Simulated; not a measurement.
# FeAgO2 (R-3m): notebook

One crystal, FeAgO2, is run at these levels: LDA+U; tasks: single point, equation of state.

Program: an electronic-structure code. These are calculated values, not measurements. Logs are shortened: lines on timing, memory, paths and dates and some standing lists are left out, and cuts for length are marked.

## 1. The structure

Symmetry: R-3m, No. 166, trigonal system. The conventional cell has a = 3.039 Å, b = 3.039 Å, c = 18.590 Å, α = 90.00°, β = 90.00°, γ = 120.00°. Around Ag (site symmetry -3m) lie 2 O at 2.07 Å. Fe (site symmetry -3m) has 6 O at 2.04 Å as nearest neighbours. Around O (site symmetry 3m) lie 3 Fe at 2.04 Å and 1 Ag at 2.07 Å.

## 2. Single point, LDA+U, collinear spin, ferromagnetic start, 11.65 Å³/atom (volume scaled by 0.94)

Contents of input.yaml:

```yaml
crystal:
  lattice:
    - [1.4885300715, 0.8594032374, 6.070168587]
    - [-1.4885300715, 0.8594032374, 6.070168587]
    - [0.0, -1.718806475, 6.070168587]
  atoms:
    - { symbol: Ag, position: [0.0, 0.0, 0.0] }
    - { symbol: Fe, position: [0.5, 0.5, 0.5], spin: 3.0 }
    - { symbol: O, position: [0.8888, 0.8888, 0.8888] }
    - { symbol: O, position: [0.1112, 0.1112, 0.1112] }
hamiltonian:
  xc: lda
  pseudopotentials: { kind: paw }
  hubbard:
    sites:
      - { species: Ag, l: d, u_eff: 5.3 }
      - { species: Fe, l: d, u_eff: 4.5 }
magnetization:
  spin_polarized: true
kpoints:
  mp_grid: { grid: [10, 10, 10] }
scf:
  occupations: { method: fermi_dirac, width: 0.02 }
output:
  forces: true
  stress: true
  eigenvalues: true
  write_density: true
  write_potential: true
  elf: true
  volumetric_format: npy
```

Potentials or basis: built-in PAW.

The run is started by

```console
> dft run input.yaml --threads 2 --pin off --max-ram 5632MiB --backend cpu --events-out ev --progress --plain --runs-dir out
```

Output:

```text
Warning: RAYON_NUM_THREADS=2 ignored (pool sized by the plan → 2); use --threads N
basis.fft_grid_basis auto: the FFT boxes are laid along the combinations [[1, -1, 0], [0, 1, 0], [0, -1, 1]] of the cell's own vectors, 2.977, 6.309 and 2.977 Å long. The dense box has 20×45×20 points. Along the cell's own vectors, as sized, it would have 45×45×45, 5.06 times as many. Of the 12 symmetry operations that the crystal satisfies within crystal.symmetry.tolerance (time reversal apart; of a slab, those that keep its plane) the dense box along the cell's own vectors carries 12, and the one as laid loses 8 of those. basis.fft_grid_basis: typed keeps the cell's own vectors: state it where this run's energies or levels are differenced outside the engine with another run's, or held beside a run that keeps those vectors. Those combinations have planes normal to reciprocal vector 3, as the cell's own vectors have. Each planar average written beside output.write_density, output.write_potential has a row for each plane of the box: 20. The volumetric files lie along those combinations, not along the cell's own vectors: a cube or XSF file states them, and fields.json those of NumPy files.
Ag: projections on atomic orbitals take those of the free atom [Ar 3d10] 4s2 4p6 4d10 5s1, of charge +0.00 (hamiltonian.pseudopotentials.projection_atoms); the dataset's partial waves leave at most 1.2e-5 of an orbital's norm unspanned inside its sphere
Fe: projections on atomic orbitals take those of the free atom [Ne] 3s2 3p6 3d6 4s2, of charge +0.00 (hamiltonian.pseudopotentials.projection_atoms); the dataset's partial waves leave at most 1.1e-6 of an orbital's norm unspanned inside its sphere
O: projections on atomic orbitals take those of the free atom [He] 2s2 2p4, of charge +0.00 (hamiltonian.pseudopotentials.projection_atoms); the dataset's partial waves leave at most 1.9e-8 of an orbital's norm unspanned inside its sphere
Engine: dft, aarch64-unknown-linux-gnu
Pseudopotentials: kind: paw
Pseudopotential: Ag, paw, valence charge 19, recommended cutoff 420 eV (normal), Ag.paw
Pseudopotential: Fe, paw, valence charge 16, recommended cutoff 420 eV (normal), Fe.paw
Pseudopotential: O, paw, valence charge 6, recommended cutoff 420 eV (normal), O.paw
Functional definition: SPW92
  exchange = slater_x
  correlation = pw_c
Crystal: 4 atoms, lattice volume = 46.591 Å³
Basis set: ecut = 420 eV, 903 PW (Γ), FFT grids on a1−a2, a2, −a2+a3
Bands: 30, of which v1, the nominal top of the filled ones, is band 24 counted from 1 (23 counted from 0)
Symmetry: 12 space group operations
Space group: R-3m (ITA 166), of the structure as read, at distance tolerance 3.6e-5 Å
Magnetic group: BNS 166.97 (UNI 1327), of the structure as read, at distance tolerance 3.6e-5 Å
k-points: 116 of 1000
Non-local potential: Ag, projectors of the file, l = 0: 3, l = 1: 2, l = 2: 2, l = 3: 1
Non-local potential: Fe, projectors of the file, l = 0: 3, l = 1: 2, l = 2: 3, l = 3: 1
Non-local potential: O, projectors of the file, l = 0: 2, l = 1: 2, l = 2: 1
PAW form: soft (Blöchl's): semilocal exchange-correlation on the pseudo side does not see the compensation charge
PAW frozen core: Ag, regenerated for the run's functional, and the local potential with it (the file was generated under x = pbe(κ = 0.804, μ = 0.2195149727645171), c = pbe(β = 0.06672455060314922))
PAW frozen core: Fe, regenerated for the run's functional, and the local potential with it (the file was generated under x = pbe(κ = 0.804, μ = 0.2195149727645171), c = pbe(β = 0.06672455060314922))
PAW frozen core: O, regenerated for the run's functional, and the local potential with it (the file was generated under x = pbe(κ = 0.804, μ = 0.2195149727645171), c = pbe(β = 0.06672455060314922))
[... 30 lines left out ...]
SCF 1 converged in 19 iterations: F = -12984.040276 eV  dr2 = 3.28e-9
SCF converged after 19 iterations
Magnetization: 5.0000 μB (26.0000 up, 21.0000 down)
Absolute magnetization: 5.0000 μB (∫|ρ↑−ρ↓|, with the PAW one-centre terms)
Spin contamination: 0.0039 ħ² per cell (⟨S²⟩ above its minimum at these occupations)
Per-site moments (μB) at R_I (Å): [(0.030824635975249114, 0.8353158992570702), (3.894532385932889, 0.8223712115503318), (0.3004886005924011, 0.8223712115503318), (0.30048860059240123, 0.822371211550332)]
Free energy (F): -12984.040276 eV
Harris-Foulkes:  -12984.040276 eV  (|F-HF|=1.35e-9)
Internal energy: -12984.040276 eV  (E = F + TS)
E sigma→0 (E₀):  -12984.040276 eV
Fermi energy:    12.756147 eV
--- Per-component energies (eV) ---
  E_band       = -635.271274
  E_kinetic    = 1214.170336
  E_local      = -5619.164654  (includes V_loc(G=0)·N_el)
  E_nonlocal   = 418.208323
  E_hartree    = 2369.344530
  E_xc         = -442.048679
  E_vxc        = -567.777217  (∫ρ·V_xc dr)
  E_hubbard    = 2.011850  (on-site DFT+U / exact-exchange correction)
  E_vhub       = -35.048976  (the Hubbard potential's part of the band-sum identity)
  E_paw        = -5371.201904  (= ΣΔE_a)
  E_vpaw       = -784.354148  (= ΣTr[D̂ρ^β])
  E_aug_tail   = 0.006199  (compensation charges beyond the density's cutoff)
  E_ewald      = -5556.686464
  E_core_change = 1.320186  (= ΣΔE_core)
  E_smearing   = -0.000000  (= −TS)
  E_closure    = -0.000000  (closes the sum)
  Σ components = -12984.040276   (vs F -12984.040276, Δ=0.00e0)
--- Forces (eV/Å), atoms counted from 1 ---
  atom   1  Ag    -0.00000000     0.00000000    -0.00000000
  atom   2  Fe    -0.00000000     0.00000000     0.00000000
  atom   3  O      0.00000000     0.00000000    -0.20186560
  atom   4  O     -0.00000000    -0.00000000     0.20186560
  max |Σ_I F_I| component: 1.16e-18 eV/Å
--- Stress (GPa, compression-positive) ---
        4.486067       0.000000      -0.000000
        0.000000       4.486067      -0.000000
        0.000000      -0.000000      12.157948
  P = ⅓ Tr σ = 7.0434 GPa (70.434 kbar)
--- Band table (eV; the first three rows and the last of 232) ---
  k-point 0 ↑: bands = ["-78.4067", "-77.9447", "-44.7993", "-44.7083", "-44.7083", "-41.5416", "-41.4765", "-41.4765", "-7.2689", "-5.5000", "3.0984", "3.8987", "3.8987", "5.4325", "5.4325", "5.7138", "6.5421", "6.5421", "7.2588", "7.2588", "7.6292", "9.0735", "10.1108", "10.1108", "12.2484", "12.2484", "13.9153", "18.2112", "19.9860", "23.5835"]
  k-point 1 ↑: bands = ["-78.4061", "-77.9438", "-44.7986", "-44.7136", "-44.7096", "-41.5407", "-41.4853", "-41.4788", "-7.1668", "-5.5311", "3.2157", "3.8925", "3.9802", "5.3639", "5.3928", "5.7808", "6.4710", "6.6655", "7.1080", "7.2129", "7.7433", "9.2245", "9.7462", "10.1134", "11.9168", "12.1607", "14.1702", "18.6303", "20.2343", "23.9254"]
  k-point 2 ↑: bands = ["-78.4046", "-77.9416", "-44.7967", "-44.7274", "-44.7129", "-41.5383", "-41.5082", "-41.4847", "-6.8874", "-5.6092", "3.5323", "3.8966", "4.1830", "5.1518", "5.3289", "5.8414", "6.3031", "6.7701", "7.0031", "7.0910", "8.2098", "8.9011", "9.6670", "10.0574", "11.1830", "11.9751", "14.6303", "19.6033", "20.8866", "24.7623"]
  k-point 115 ↓: bands = ["-77.9177", "-73.6262", "-41.5056", "-41.4534", "-41.4534", "-40.1477", "-40.0811", "-40.0811", "-6.4919", "-5.2732", "5.7931", "6.5697", "6.5697", "6.5740", "7.1456", "7.1456", "7.6032", "8.1264", "8.1264", "11.1524", "11.1524", "13.4756", "13.4756", "14.2664", "15.6214", "15.6214", "15.8647", "17.2977", "20.8986", "24.0349"]
Occupation matrices written to <dir>
```

rho_z.tsv:

```text
# z_ang	rho[e/angstrom^3]	rho_spin[e/angstrom^3]
# format = dft-planar-average/11
# lattice	1.488530071	0.859403237	6.070168587
# lattice	-1.488530071	0.859403237	6.070168587
# lattice	0.000000000	-1.718806475	6.070168587
# sites	4
# site	47	0.000000000	0.000000000	0.000000000
# site	26	0.000000000	-0.000000000	9.105252881
# site	8	0.000000000	-0.000000000	16.185497520
# site	8	0.000000000	-0.000000000	2.025008241
0.000000	1.619469e0	3.542795e-2
0.315441	1.549535e0	3.445779e-2
0.630882	1.364480e0	3.328827e-2
0.946323	1.116208e0	3.399293e-2
1.261765	8.629773e-1	3.857922e-2
1.577206	6.706256e-1	5.231960e-2
[... 12 lines left out ...]
5.677940	1.364480e0	3.328827e-2
5.993381	1.549535e0	3.445779e-2
```

v_z.tsv:

```text
# z_ang	v_es[eV]	v_tot_up[eV]	v_tot_dn[eV]
# format = dft-planar-average/11
# xc	lda
# density_cutoff_ev	1680
# datasets	Ag=:simpson_from_first_knot:soft:shift=-2132924	Fe=:simpson_from_first_knot:soft:shift=-2091163	O=:simpson_from_first_knot:soft:shift=-566719
# lattice	1.488530071	0.859403237	6.070168587
# lattice	-1.488530071	0.859403237	6.070168587
# lattice	0.000000000	-1.718806475	6.070168587
# sites	4
# site	47	0.000000000	0.000000000	0.000000000
# site	26	0.000000000	-0.000000000	9.105252881
# site	8	0.000000000	-0.000000000	16.185497520
# site	8	0.000000000	-0.000000000	2.025008241
0.000000	4.386940e0	-9.520958e0	-9.345123e0
0.315441	4.612395e0	-9.177429e0	-8.996879e0
0.630882	5.315768e0	-8.148771e0	-7.948584e0
0.946323	6.266975e0	-6.738001e0	-6.496245e0
1.261765	6.956828e0	-5.533731e0	-5.234708e0
1.577206	7.447959e0	-4.528368e0	-4.172754e0
[... 12 lines left out ...]
5.677940	5.315768e0	-8.148771e0	-7.948584e0
5.993381	4.612395e0	-9.177429e0	-8.996879e0
```

Wall time 22 s (2 threads of Arm Neoverse V1, shared host); peak memory 0.62 GiB.

What came out:

```yaml
Free_energy: -12984.0403 eV
Pressure: 7.0 GPa
Largest_force: 0.202 eV/Å
Band_gap_on_the_k_mesh: 1.02 eV, indirect (least direct gap 1.09 eV)
Net_moment: 5.00 μB per cell
Absolute_moment: 5.00 μB per cell
Site_moments: Ag +0.03; Fe +3.89; O +0.30 μB
```

Caveat: the magnetic or orbital state may not be the lowest; the pressure holds a Pulay correction of +0.7 GPa for the finite cutoff; a cell with one magnetic atom can't hold antiferromagnetic order, which such compounds often take; the PAW data sets come from PBE, with cores solved anew for the run's functional, which leaves a small shift of forces and pressure.

## 3. Single point, LDA+U, collinear spin, ferromagnetic start, 11.90 Å³/atom (volume scaled by 0.96)

Edit input.yaml of step 2 so:

```diff
@@ -2,5 +2,5 @@
   lattice:
-    - [1.4885300715, 0.8594032374, 6.070168587]
-    - [-1.4885300715, 0.8594032374, 6.070168587]
-    - [0.0, -1.718806475, 6.070168587]
+    - [1.499013023, 0.8654555723, 6.1129176616]
+    - [-1.499013023, 0.8654555723, 6.1129176616]
+    - [0.0, -1.7309111447, 6.1129176616]
   atoms:
@@ -27,5 +27 @@
   eigenvalues: true
-  write_density: true
-  write_potential: true
-  elf: true
-  volumetric_format: npy
```

Potentials or basis: built-in PAW.

The run is started by

```console
> dft run input.yaml --threads 2 --pin off --max-ram 5632MiB --backend cpu --events-out ev --progress --plain --runs-dir out
```

Wall time 20 s (2 threads of Arm Neoverse V1, shared host); peak memory 0.62 GiB.

It converged, with:

```yaml
Free_energy: -12984.0712 eV
Pressure: 3.1 GPa
Largest_force: 0.288 eV/Å
Band_gap_on_the_k_mesh: 1.08 eV, indirect (least direct gap 1.11 eV)
Net_moment: 5.00 μB per cell
Absolute_moment: 5.00 μB per cell
Site_moments: Ag +0.03; Fe +3.91; O +0.30 μB
```

Caveat: the magnetic or orbital state may not be the lowest; the pressure holds a Pulay correction of +0.7 GPa for the finite cutoff; a cell with one magnetic atom can't hold antiferromagnetic order, which such compounds often take; the PAW data sets come from PBE, with cores solved anew for the run's functional, which leaves a small shift of forces and pressure.

## 4. Single point, LDA+U, collinear spin, ferromagnetic start, 12.14 Å³/atom (volume scaled by 0.98)

Edit input.yaml of step 3 so:

```diff
@@ -2,5 +2,5 @@
   lattice:
-    - [1.499013023, 0.8654555723, 6.1129176616]
-    - [-1.499013023, 0.8654555723, 6.1129176616]
-    - [0.0, -1.7309111447, 6.1129176616]
+    - [1.5093513706, 0.87142442, 6.1550770467]
+    - [-1.5093513706, 0.87142442, 6.1550770467]
+    - [0.0, -1.7428488402, 6.1550770467]
   atoms:
@@ -27 +27,5 @@
   eigenvalues: true
+  write_density: true
+  write_potential: true
+  elf: true
+  volumetric_format: npy
```

The run is started by

```console
> dft run input.yaml --threads 2 --pin off --max-ram 5632MiB --backend cpu --events-out ev --progress --plain --runs-dir out
```

Run time: 24 s. Hardware: 2 threads of Arm Neoverse V1, shared host; peak memory 0.63 GiB.

The run converged. Its results:

```
Free energy            : -12984.0789 eV
Pressure               : -0.5 GPa
Largest force          : 0.368 eV/Å
Band gap on the k mesh : 1.12 eV, direct
Net moment             : 5.00 μB per cell
Absolute moment        : 5.00 μB per cell
Site moments           : Ag +0.03; Fe +3.92; O +0.30 μB
```

Caveat: the magnetic or orbital state may not be the lowest; the pressure holds a Pulay correction of +0.7 GPa for the finite cutoff; a cell with one magnetic atom can't hold antiferromagnetic order, which such compounds often take; the PAW data sets come from PBE, with cores solved anew for the run's functional, which leaves a small shift of forces and pressure.

## 5. Single point, LDA+U, collinear spin, ferromagnetic start, 12.39 Å³/atom

Edit input.yaml of step 4 so:

```diff
@@ -2,5 +2,5 @@
   lattice:
-    - [1.5093513706, 0.87142442, 6.1550770467]
-    - [-1.5093513706, 0.87142442, 6.1550770467]
-    - [0.0, -1.7428488402, 6.1550770467]
+    - [1.51955, 0.8773126015, 6.1966666667]
+    - [-1.51955, 0.8773126015, 6.1966666667]
+    - [0.0, -1.7546252031, 6.1966666667]
   atoms:
```

The run is started by

```console
> dft run input.yaml --threads 2 --pin off --max-ram 5632MiB --backend cpu --events-out ev --progress --plain --runs-dir out
```

Run time: 23 s. Hardware: 2 threads of Arm Neoverse V1, shared host; peak memory 0.64 GiB.

It converged, with:

* Free energy: -12984.0658 eV
* Pressure: -3.7 GPa
* Largest force: 0.443 eV/Å
* Band gap on the k mesh: 1.13 eV, direct
* Net moment: 5.00 μB per cell
* Absolute moment: 5.00 μB per cell
* Site moments: Ag +0.03; Fe +3.93; O +0.30 μB

Caveat: the magnetic or orbital state may not be the lowest; the pressure holds a Pulay correction of +0.7 GPa for the finite cutoff; a cell with one magnetic atom can't hold antiferromagnetic order, which such compounds often take; the PAW data sets come from PBE, with cores solved anew for the run's functional, which leaves a small shift of forces and pressure.

## 6. Single point, LDA+U, collinear spin, ferromagnetic start, 12.64 Å³/atom (volume scaled by 1.02)

Edit input.yaml of step 5 so:

```diff
@@ -2,5 +2,5 @@
   lattice:
-    - [1.51955, 0.8773126015, 6.1966666667]
-    - [-1.51955, 0.8773126015, 6.1966666667]
-    - [0.0, -1.7546252031, 6.1966666667]
+    - [1.5296135383, 0.8831227881, 6.2377053903]
+    - [-1.5296135383, 0.8831227881, 6.2377053903]
+    - [0.0, -1.7662455762, 6.2377053903]
   atoms:
```

Potentials or basis: built-in PAW.

The run is started by

```console
> dft run input.yaml --threads 2 --pin off --max-ram 5632MiB --backend cpu --events-out ev --progress --plain --runs-dir out
```

It took 24 s on 2 threads of Arm Neoverse V1, shared host; peak memory 0.64 GiB.

Results (log left out):

| Quantity | Value |
| --- | --- |
| Free energy | -12984.0342 eV |
| Pressure | -6.5 GPa |
| Largest force | 0.513 eV/Å |
| Band gap on the k mesh | 1.13 eV, direct |
| Net moment | 5.00 μB per cell |
| Absolute moment | 5.00 μB per cell |
| Site moments | Ag +0.03; Fe +3.94; O +0.30 μB |

Caveat: the magnetic or orbital state may not be the lowest; the pressure holds a Pulay correction of +0.7 GPa for the finite cutoff; a cell with one magnetic atom can't hold antiferromagnetic order, which such compounds often take; the PAW data sets come from PBE, with cores solved anew for the run's functional, which leaves a small shift of forces and pressure.

## 7. Single point, LDA+U, collinear spin, ferromagnetic start, 12.89 Å³/atom (volume scaled by 1.04)

Edit input.yaml of step 6 so:

```diff
@@ -2,5 +2,5 @@
   lattice:
-    - [1.5296135383, 0.8831227881, 6.2377053903]
-    - [-1.5296135383, 0.8831227881, 6.2377053903]
-    - [0.0, -1.7662455762, 6.2377053903]
+    - [1.5395463721, 0.8888575123, 6.2782111057]
+    - [-1.5395463721, 0.8888575123, 6.2782111057]
+    - [0.0, -1.7777150247, 6.2782111057]
   atoms:
@@ -27,5 +27 @@
   eigenvalues: true
-  write_density: true
-  write_potential: true
-  elf: true
-  volumetric_format: npy
```

The run is started by

```console
> dft run input.yaml --threads 2 --pin off --max-ram 5632MiB --backend cpu --events-out ev --progress --plain --runs-dir out
```

Run time: 20 s. Hardware: 2 threads of Arm Neoverse V1, shared host; peak memory 0.64 GiB.

Results (log left out):

| Property | Result |
| --- | --- |
| Free energy | -12983.9861 eV |
| Pressure | -9.0 GPa |
| Largest force | 0.578 eV/Å |
| Band gap on the k mesh | 1.13 eV, direct |
| Net moment | 5.00 μB per cell |
| Absolute moment | 5.00 μB per cell |
| Site moments | Ag +0.02; Fe +3.95; O +0.30 μB |

Caveat: the magnetic or orbital state may not be the lowest; the pressure holds a Pulay correction of +0.7 GPa for the finite cutoff; a cell with one magnetic atom can't hold antiferromagnetic order, which such compounds often take; the PAW data sets come from PBE, with cores solved anew for the run's functional, which leaves a small shift of forces and pressure.

## 8. Single point, LDA+U, collinear spin, ferromagnetic start, 13.13 Å³/atom (volume scaled by 1.06)

Edit input.yaml of step 7 so:

```diff
@@ -2,5 +2,5 @@
   lattice:
-    - [1.5395463721, 0.8888575123, 6.2782111057]
-    - [-1.5395463721, 0.8888575123, 6.2782111057]
-    - [0.0, -1.7777150247, 6.2782111057]
+    - [1.5493526643, 0.8945191778, 6.3182007896]
+    - [-1.5493526643, 0.8945191778, 6.3182007896]
+    - [0.0, -1.7890383556, 6.3182007896]
   atoms:
```

The run is started by

```console
> dft run input.yaml --threads 2 --pin off --max-ram 5632MiB --backend cpu --events-out ev --progress --plain --runs-dir out
```

Wall time 21 s (2 threads of Arm Neoverse V1, shared host); peak memory 0.65 GiB.

The run converged. Its results:

```
Free energy            : -12983.9234 eV
Pressure               : -11.2 GPa
Largest force          : 0.638 eV/Å
Band gap on the k mesh : 1.12 eV, direct
Net moment             : 5.00 μB per cell
Absolute moment        : 5.00 μB per cell
Site moments           : Ag +0.02; Fe +3.96; O +0.30 μB
```

Caveat: the magnetic or orbital state may not be the lowest; the pressure holds a Pulay correction of +0.6 GPa for the finite cutoff; a cell with one magnetic atom can't hold antiferromagnetic order, which such compounds often take; the PAW data sets come from PBE, with cores solved anew for the run's functional, which leaves a small shift of forces and pressure.

## 9. Equation of state, LDA+U, collinear spin, ferromagnetic start

Potentials or basis: built-in PAW.

No new run: the results of the series are fitted here.

What came out:

```
Equilibrium volume                        : 12.11 Å³/atom
Bulk modulus at fixed shape and positions : 167 GPa
Pressure derivative of the bulk modulus   : 4.7
```

Energy against volume, from the lowest point:
```tsv
volume (Å³/atom)	energy (meV/atom)
11.648	9.66
11.896	1.93
12.144	0.00
12.391	3.29
12.639	11.19
12.887	23.21
13.135	38.89
```

Caveat: the magnetic or orbital state may not be the lowest; the cell was scaled at fixed shape and fractional positions, which overstates the stiffness of a crystal with free parameters, most of all of layers and chains.
